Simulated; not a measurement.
Geometry optimisation: input, command and trajectory.

```yaml
crystal:
  lattice:
    - [0.0, 0.0, 8.3431560662]
    - [7.5365434625, -4.3512253968, 0.0]
    - [0.0, 8.7024507937, 0.0]
  atoms:
    - { symbol: B, position: [0.2504490878, 0.0, 0.1682880555] }
    - { symbol: B, position: [0.2520340602, 0.5003845141, 0.1667206796] }
    - { symbol: B, position: [0.2499083603, 0.3340086329, 0.3340086329] }
    - { symbol: B, position: [0.2520340602, 0.1667206796, 0.5003845141] }
    - { symbol: B, position: [0.2499083603, 0.0, 0.6659913671] }
    - { symbol: B, position: [0.2520340602, 0.8332793204, 0.3336638344] }
    - { symbol: B, position: [0.2520340602, 0.6663361656, 0.4996154859] }
    - { symbol: B, position: [0.2520340602, 0.4996154859, 0.6663361656] }
    - { symbol: B, position: [0.2520340602, 0.3336638344, 0.8332793204] }
    - { symbol: B, position: [0.2504490878, 0.1682880555, 0.0] }
    - { symbol: B, position: [0.2504490878, 0.8317119445, 0.8317119445] }
    - { symbol: B, position: [0.2499083603, 0.6659913671, 0.0] }
    - { symbol: B, position: [0.7495509122, 0.1682880555, 0.1682880555] }
    - { symbol: B, position: [0.7479659398, 0.6663361656, 0.1667206796] }
    - { symbol: B, position: [0.7479659398, 0.5003845141, 0.3336638344] }
    - { symbol: B, position: [0.7479659398, 0.3336638344, 0.5003845141] }
    - { symbol: B, position: [0.7479659398, 0.1667206796, 0.6663361656] }
    - { symbol: B, position: [0.7500916397, 0.0, 0.3340086329] }
    - { symbol: B, position: [0.7479659398, 0.8332793204, 0.4996154859] }
    - { symbol: B, position: [0.7500916397, 0.6659913671, 0.6659913671] }
    - { symbol: B, position: [0.7479659398, 0.4996154859, 0.8332793204] }
    - { symbol: B, position: [0.7500916397, 0.3340086329, 0.0] }
    - { symbol: B, position: [0.7495509122, 0.0, 0.8317119445] }
    - { symbol: B, position: [0.7495509122, 0.8317119445, 1.0] }
    - { symbol: "N", position: [0.7561302388, 0.0, 0.1663138467] }
    - { symbol: "N", position: [0.7484138914, 0.4998519077, 0.1666828182] }
    - { symbol: "N", position: [0.746965438, 0.3338983387, 0.3338983387] }
    - { symbol: "N", position: [0.7484138914, 0.1666828182, 0.4998519077] }
    - { symbol: "N", position: [0.746965438, 0.0, 0.6661016613] }
    - { symbol: "N", position: [0.7484138914, 0.8333171818, 0.3331690895] }
    - { symbol: "N", position: [0.7484138914, 0.6668309105, 0.5001480923] }
    - { symbol: "N", position: [0.7484138914, 0.5001480923, 0.6668309105] }
    - { symbol: "N", position: [0.7484138914, 0.3331690895, 0.8333171818] }
    - { symbol: "N", position: [0.7561302388, 0.1663138467, 0.0] }
    - { symbol: "N", position: [0.7561302388, 0.8336861533, 0.8336861533] }
    - { symbol: "N", position: [0.746965438, 0.6661016613, 0.0] }
    - { symbol: "N", position: [0.2438697612, 0.1663138467, 0.1663138467] }
    - { symbol: "N", position: [0.2515861086, 0.6668309105, 0.1666828182] }
    - { symbol: "N", position: [0.2515861086, 0.4998519077, 0.3331690895] }
    - { symbol: "N", position: [0.2515861086, 0.3331690895, 0.4998519077] }
    - { symbol: "N", position: [0.2515861086, 0.1666828182, 0.6668309105] }
    - { symbol: "N", position: [0.253034562, 0.0, 0.3338983387] }
    - { symbol: "N", position: [0.2515861086, 0.8333171818, 0.5001480923] }
    - { symbol: "N", position: [0.253034562, 0.6661016613, 0.6661016613] }
    - { symbol: "N", position: [0.2515861086, 0.5001480923, 0.8333171818] }
    - { symbol: "N", position: [0.253034562, 0.3338983387, 0.0] }
    - { symbol: "N", position: [0.2438697612, 0.0, 0.8336861533] }
    - { symbol: "N", position: [0.2438697612, 0.8336861533, 1.0] }
    - { symbol: Li, position: [0.0, 0.0, 0.0] }
  host:
    lattice:
      - [2.5121811542, 0.0, 0.0]
      - [-1.2560905771, 2.1756126984, 0.0]
      - [0.0, 0.0, 8.3431560662]
    atoms:
      - { symbol: B, position: [0.3333333333, 0.6666666667, 0.25] }
      - { symbol: B, position: [0.6666666667, 0.3333333333, 0.75] }
      - { symbol: "N", position: [0.3333333333, 0.6666666667, 0.75] }
      - { symbol: "N", position: [0.6666666667, 0.3333333333, 0.25] }
total_charge: 1
basis:
  ecutwfc: 420
  xc_grid: 2
kpoints:
  mp_grid: { grid: [3, 3, 3], shift: [0.0, 0.0, 0.0] }
hamiltonian:
  xc: pbe
scf:
  occupations: { method: gaussian, width: 0.01 }
output:
  forces: true
  stress: false
  eigenvalues: true
  charged_corrections:
    defect_position: [0.0, 0.0, 0.0]
    epsilon: [[5.4678, 0.0, 0.0], [0.0, 5.4678, 0.0], [0.0, 0.0, 2.1413]]
  write_density: true
  write_potential: true
  elf: true
  volumetric_format: npy
relax:
  adjacent_minimum: "off"
  f_tol: 0.025
  max_steps: 45
```

```bash
dft run input.yaml --threads 4 --pin off --max-ram 8192MiB --backend cpu --events-out ev --progress --plain --runs-dir out
```

Level of theory: DFT PBE, scalar-relativistic, plane waves, PAW.

The cell holds a point defect: Li interstitial, charge +1.

Of 4 frames 4 are shown, positions in Å and forces in eV/Å; the SCF threshold varies from step to step.

```xyz
49
Lattice="0.0000 0.0000 8.3432 7.5365 -4.3512 0.0000 0.0000 8.7025 0.0000" Properties=species:S:1:pos:R:3:forces:R:3 pbc="T T T" step=1 free_energy_over_end_meV_per_atom=0.62
B     0.0000    1.4645    2.0895    0.0000    0.0913    0.1004
B     3.7712   -0.7264    2.1028    0.0607    0.0878    0.0364
B     2.5173    1.4533    2.0850    0.2142    0.1236   -0.0953
B     1.2565    3.6291    2.1028    0.1064    0.0086    0.0364
B     0.0000    5.7958    2.0850    0.0000   -0.2473   -0.0953
B     6.2800   -0.7221    2.1028   -0.1064    0.0086    0.0364
B     5.0219    1.4485    2.1028    0.0457   -0.0964    0.0364
B     3.7654    3.6248    2.1028   -0.0607    0.0878    0.0364
B     2.5147    5.7997    2.1028   -0.0457   -0.0964    0.0364
B     1.2683   -0.7323    2.0895    0.0790   -0.0456    0.1004
B     6.2682    3.6190    2.0895   -0.0790   -0.0456    0.1004
B     5.0193   -2.8979    2.0850   -0.2142    0.1236   -0.0953
B     1.2683    0.7323    6.2536    0.0790    0.0456   -0.1004
B     5.0219   -1.4485    6.2404    0.0457    0.0964   -0.0364
B     3.7712    0.7264    6.2404    0.0607   -0.0878   -0.0364
B     2.5147    2.9027    6.2404   -0.0457    0.0964   -0.0364
B     1.2565    5.0733    6.2404    0.1064   -0.0086   -0.0364
B     0.0000    2.9067    6.2581    0.0000    0.2473    0.0953
B     6.2800    0.7221    6.2404   -0.1064   -0.0086   -0.0364
B     5.0193    2.8979    6.2581   -0.2142   -0.1236    0.0953
B     3.7654    5.0776    6.2404   -0.0607   -0.0878   -0.0364
B     2.5173   -1.4533    6.2581    0.2142   -0.1236    0.0953
B     0.0000    7.2379    6.2536    0.0000   -0.0913   -0.1004
B     6.2682    5.0835    6.2536   -0.0790    0.0456   -0.1004
N     0.0000    1.4473    6.3085    0.0000   -0.1774    0.1103
N     3.7672   -0.7244    6.2441   -0.0682    0.0258   -0.0034
N     2.5164    1.4529    6.2320   -0.1265   -0.0731    0.0387
N     1.2562    3.6247    6.2441   -0.0118   -0.0719   -0.0034
N     0.0000    5.7967    6.2320    0.0000    0.1461    0.0387
N     6.2803   -0.7266    6.2441    0.0118   -0.0719   -0.0034
N     5.0256    1.4510    6.2441    0.0564    0.0461   -0.0034
N     3.7694    3.6268    6.2441    0.0682    0.0258   -0.0034
N     2.5109    5.8022    6.2441   -0.0564    0.0461   -0.0034
N     1.2534   -0.7237    6.3085   -0.1536    0.0887    0.1103
N     6.2831    3.6276    6.3085    0.1536    0.0887    0.1103
N     5.0201   -2.8984    6.2320    0.1265   -0.0731    0.0387
N     1.2534    0.7237    2.0346   -0.1536   -0.0887   -0.1103
N     5.0256   -1.4510    2.0990    0.0564   -0.0461    0.0034
N     3.7672    0.7244    2.0990   -0.0682   -0.0258    0.0034
N     2.5109    2.9002    2.0990   -0.0564   -0.0461    0.0034
N     1.2562    5.0778    2.0990   -0.0118    0.0719    0.0034
N     0.0000    2.9057    2.1111    0.0000   -0.1461   -0.0387
N     6.2803    0.7266    2.0990    0.0118    0.0719    0.0034
N     5.0201    2.8984    2.1111    0.1265    0.0731   -0.0387
N     3.7694    5.0756    2.0990    0.0682   -0.0258    0.0034
N     2.5164   -1.4529    2.1111   -0.1265    0.0731   -0.0387
N     0.0000    7.2551    2.0346    0.0000    0.1774   -0.1103
N     6.2831    5.0749    2.0346    0.1536   -0.0887   -0.1103
Li    0.0000    0.0000    0.0000    0.0000    0.0000    0.0000
49
Lattice="0.0000 0.0000 8.3432 7.5365 -4.3512 0.0000 0.0000 8.7025 0.0000" Properties=species:S:1:pos:R:3:forces:R:3 pbc="T T T" step=2 free_energy_over_end_meV_per_atom=0.21
B     0.0000    1.4643    2.0635    0.0000    0.0641   -0.0675
B     3.7710   -0.7251    2.0740    0.0221    0.0438   -0.0309
B     2.5196    1.4547    2.0362    0.1067    0.0616    0.0867
B     1.2575    3.6284    2.0740    0.0490   -0.0027   -0.0309
B     0.0000    5.7931    2.0362    0.0000   -0.1232    0.0867
B     6.2790   -0.7229    2.0740   -0.0490   -0.0027   -0.0309
B     5.0231    1.4480    2.0740    0.0268   -0.0410   -0.0309
B     3.7655    3.6261    2.0740   -0.0221    0.0438   -0.0309
B     2.5135    5.7992    2.0740   -0.0268   -0.0410   -0.0309
B     1.2681   -0.7322    2.0635    0.0555   -0.0321   -0.0675
B     6.2684    3.6191    2.0635   -0.0555   -0.0321   -0.0675
B     5.0169   -2.8965    2.0362   -0.1067    0.0616    0.0867
B     1.2681    0.7322    6.2797    0.0555    0.0321    0.0675
B     5.0231   -1.4480    6.2691    0.0268    0.0410    0.0309
B     3.7710    0.7251    6.2691    0.0221   -0.0438    0.0309
B     2.5135    2.9032    6.2691   -0.0268    0.0410    0.0309
B     1.2575    5.0741    6.2691    0.0490    0.0027    0.0309
B     0.0000    2.9094    6.3070    0.0000    0.1232   -0.0867
B     6.2790    0.7229    6.2691   -0.0490    0.0027    0.0309
B     5.0169    2.8965    6.3070   -0.1067   -0.0616   -0.0867
B     3.7655    5.0764    6.2691   -0.0221   -0.0438    0.0309
B     2.5196   -1.4547    6.3070    0.1067   -0.0616   -0.0867
B     0.0000    7.2381    6.2797    0.0000   -0.0641    0.0675
B     6.2684    5.0834    6.2797   -0.0555    0.0321    0.0675
N     0.0000    1.4468    6.3498    0.0000   -0.0931    0.0250
N     3.7676   -0.7249    6.2780   -0.0427    0.0160    0.0088
N     2.5151    1.4521    6.2654   -0.0551   -0.0318   -0.0420
N     1.2560    3.6253    6.2780   -0.0075   -0.0450    0.0088
N     0.0000    5.7983    6.2654    0.0000    0.0636   -0.0420
N     6.2805   -0.7259    6.2780    0.0075   -0.0450    0.0088
N     5.0249    1.4508    6.2780    0.0352    0.0290    0.0088
N     3.7689    3.6263    6.2780    0.0427    0.0160    0.0088
N     2.5116    5.8020    6.2780   -0.0352    0.0290    0.0088
N     1.2529   -0.7234    6.3498   -0.0806    0.0466    0.0250
N     6.2836    3.6278    6.3498    0.0806    0.0466    0.0250
N     5.0215   -2.8991    6.2654    0.0551   -0.0318   -0.0420
N     1.2529    0.7234    1.9933   -0.0806   -0.0466   -0.0250
N     5.0249   -1.4508    2.0652    0.0352   -0.0290   -0.0088
N     3.7676    0.7249    2.0652   -0.0427   -0.0160   -0.0088
N     2.5116    2.9004    2.0652   -0.0352   -0.0290   -0.0088
N     1.2560    5.0771    2.0652   -0.0075    0.0450   -0.0088
N     0.0000    2.9042    2.0778    0.0000   -0.0636    0.0420
N     6.2805    0.7259    2.0652    0.0075    0.0450   -0.0088
N     5.0215    2.8991    2.0778    0.0551    0.0318    0.0420
N     3.7689    5.0761    2.0652    0.0427   -0.0160   -0.0088
N     2.5151   -1.4521    2.0778   -0.0551    0.0318    0.0420
N     0.0000    7.2557    1.9933    0.0000    0.0931   -0.0250
N     6.2836    5.0746    1.9933    0.0806   -0.0466   -0.0250
Li    0.0000    0.0000    0.0000    0.0000    0.0000    0.0000
49
Lattice="0.0000 0.0000 8.3432 7.5365 -4.3512 0.0000 0.0000 8.7025 0.0000" Properties=species:S:1:pos:R:3:forces:R:3 pbc="T T T" step=3 free_energy_over_end_meV_per_atom=0.02
B     0.0000    1.4647    2.0260    0.0000    0.0360   -0.0214
B     3.7709   -0.7242    2.0425   -0.0046    0.0089   -0.0122
B     2.5212    1.4556    2.0076    0.0266    0.0154    0.0175
B     1.2583    3.6278    2.0425    0.0054   -0.0084   -0.0122
B     0.0000    5.7913    2.0076    0.0000   -0.0307    0.0175
B     6.2783   -0.7234    2.0425   -0.0054   -0.0084   -0.0122
B     5.0239    1.4476    2.0425    0.0100   -0.0005   -0.0122
B     3.7656    3.6270    2.0425    0.0046    0.0089   -0.0122
B     2.5127    5.7989    2.0425   -0.0100   -0.0005   -0.0122
B     1.2684   -0.7323    2.0260    0.0311   -0.0180   -0.0214
B     6.2681    3.6189    2.0260   -0.0311   -0.0180   -0.0214
B     5.0154   -2.8956    2.0076   -0.0266    0.0154    0.0175
B     1.2684    0.7323    6.3172    0.0311    0.0180    0.0214
B     5.0239   -1.4476    6.3006    0.0100    0.0005    0.0122
B     3.7709    0.7242    6.3006   -0.0046   -0.0089    0.0122
B     2.5127    2.9036    6.3006   -0.0100    0.0005    0.0122
B     1.2583    5.0746    6.3006    0.0054    0.0084    0.0122
B     0.0000    2.9112    6.3355    0.0000    0.0307   -0.0175
B     6.2783    0.7234    6.3006   -0.0054    0.0084    0.0122
B     5.0154    2.8956    6.3355   -0.0266   -0.0154   -0.0175
B     3.7656    5.0754    6.3006    0.0046   -0.0089    0.0122
B     2.5212   -1.4556    6.3355    0.0266   -0.0154   -0.0175
B     0.0000    7.2378    6.3172    0.0000   -0.0360    0.0214
B     6.2681    5.0836    6.3172   -0.0311    0.0180    0.0214
N     0.0000    1.4465    6.3881    0.0000   -0.0366    0.0036
N     3.7679   -0.7252    6.3086   -0.0186    0.0085   -0.0001
N     2.5142    1.4516    6.2958   -0.0005   -0.0003   -0.0211
N     1.2559    3.6257    6.3086   -0.0019   -0.0203   -0.0001
N     0.0000    5.7993    6.2958    0.0000    0.0005   -0.0211
N     6.2807   -0.7255    6.3086    0.0019   -0.0203   -0.0001
N     5.0245    1.4507    6.3086    0.0167    0.0119   -0.0001
N     3.7687    3.6260    6.3086    0.0186    0.0085   -0.0001
N     2.5120    5.8020    6.3086   -0.0167    0.0119   -0.0001
N     1.2527   -0.7232    6.3881   -0.0317    0.0183    0.0036
N     6.2838    3.6280    6.3881    0.0317    0.0183    0.0036
N     5.0223   -2.8996    6.2958    0.0005   -0.0003   -0.0211
N     1.2527    0.7232    1.9550   -0.0317   -0.0183   -0.0036
N     5.0245   -1.4507    2.0346    0.0167   -0.0119    0.0001
N     3.7679    0.7252    2.0346   -0.0186   -0.0085    0.0001
N     2.5120    2.9005    2.0346   -0.0167   -0.0119    0.0001
N     1.2559    5.0768    2.0346   -0.0019    0.0203    0.0001
N     0.0000    2.9032    2.0474    0.0000   -0.0005    0.0211
N     6.2807    0.7255    2.0346    0.0019    0.0203    0.0001
N     5.0223    2.8996    2.0474    0.0005    0.0003    0.0211
N     3.7687    5.0764    2.0346    0.0186   -0.0085    0.0001
N     2.5142   -1.4516    2.0474   -0.0005    0.0003    0.0211
N     0.0000    7.2560    1.9550    0.0000    0.0366   -0.0036
N     6.2838    5.0745    1.9550    0.0317   -0.0183   -0.0036
Li    0.0000    0.0000    0.0000    0.0000    0.0000    0.0000
49
Lattice="0.0000 0.0000 8.3432 7.5365 -4.3512 0.0000 0.0000 8.7025 0.0000" Properties=species:S:1:pos:R:3:forces:R:3 pbc="T T T" step=4 free_energy_over_end_meV_per_atom=0.00
B     0.0000    1.4653    2.0135    0.0000    0.0107    0.0002
B     3.7710   -0.7242    2.0319   -0.0019    0.0015    0.0009
B     2.5214    1.4557    1.9978    0.0009    0.0005    0.0007
B     1.2583    3.6279    2.0319    0.0004   -0.0024    0.0009
B     0.0000    5.7910    1.9978    0.0000   -0.0011    0.0007
B     6.2782   -0.7234    2.0319   -0.0004   -0.0024    0.0009
B     5.0239    1.4475    2.0319    0.0022    0.0009    0.0009
B     3.7656    3.6270    2.0319    0.0019    0.0015    0.0009
B     2.5127    5.7988    2.0319   -0.0022    0.0009    0.0009
B     1.2690   -0.7327    2.0135    0.0092   -0.0053    0.0002
B     6.2675    3.6186    2.0135   -0.0092   -0.0053    0.0002
B     5.0152   -2.8955    1.9978   -0.0009    0.0005    0.0007
B     1.2690    0.7327    6.3297    0.0092    0.0053   -0.0002
B     5.0239   -1.4475    6.3113    0.0022   -0.0009   -0.0009
B     3.7710    0.7242    6.3113   -0.0019   -0.0015   -0.0009
B     2.5127    2.9037    6.3113   -0.0022   -0.0009   -0.0009
B     1.2583    5.0746    6.3113    0.0004    0.0024   -0.0009
B     0.0000    2.9114    6.3454    0.0000    0.0011   -0.0007
B     6.2782    0.7234    6.3113   -0.0004    0.0024   -0.0009
B     5.0152    2.8955    6.3454   -0.0009   -0.0005   -0.0007
B     3.7656    5.0754    6.3113    0.0019   -0.0015   -0.0009
B     2.5214   -1.4557    6.3454    0.0009   -0.0005   -0.0007
B     0.0000    7.2371    6.3297    0.0000   -0.0107   -0.0002
B     6.2675    5.0839    6.3297   -0.0092    0.0053   -0.0002
N     0.0000    1.4461    6.4007    0.0000   -0.0087    0.0009
N     3.7676   -0.7251    6.3188   -0.0025    0.0025    0.0019
N     2.5145    1.4517    6.3049    0.0039    0.0023   -0.0038
N     1.2559    3.6254    6.3188    0.0009   -0.0035    0.0019
N     0.0000    5.7990    6.3049    0.0000   -0.0045   -0.0038
N     6.2806   -0.7258    6.3188   -0.0009   -0.0035    0.0019
N     5.0248    1.4509    6.3188    0.0035    0.0009    0.0019
N     3.7689    3.6262    6.3188    0.0025    0.0025    0.0019
N     2.5117    5.8021    6.3188   -0.0035    0.0009    0.0019
N     1.2524   -0.7231    6.4007   -0.0076    0.0044    0.0009
N     6.2842    3.6282    6.4007    0.0076    0.0044    0.0009
N     5.0221   -2.8995    6.3049   -0.0039    0.0023   -0.0038
N     1.2524    0.7231    1.9425   -0.0076   -0.0044   -0.0009
N     5.0248   -1.4509    2.0244    0.0035   -0.0009   -0.0019
N     3.7676    0.7251    2.0244   -0.0025   -0.0025   -0.0019
N     2.5117    2.9003    2.0244   -0.0035   -0.0009   -0.0019
N     1.2559    5.0770    2.0244    0.0009    0.0035   -0.0019
N     0.0000    2.9034    2.0383    0.0000    0.0045    0.0038
N     6.2806    0.7258    2.0244   -0.0009    0.0035   -0.0019
N     5.0221    2.8995    2.0383   -0.0039   -0.0023    0.0038
N     3.7689    5.0763    2.0244    0.0025   -0.0025   -0.0019
N     2.5145   -1.4517    2.0383    0.0039   -0.0023    0.0038
N     0.0000    7.2563    1.9425    0.0000    0.0087   -0.0009
N     6.2842    5.0743    1.9425    0.0076   -0.0044   -0.0009
Li    0.0000    0.0000    0.0000    0.0000    0.0000    0.0000
```

Time: 83 s on 4 threads of Arm Neoverse V1, with other jobs on the host, peak memory 2.3 GiB.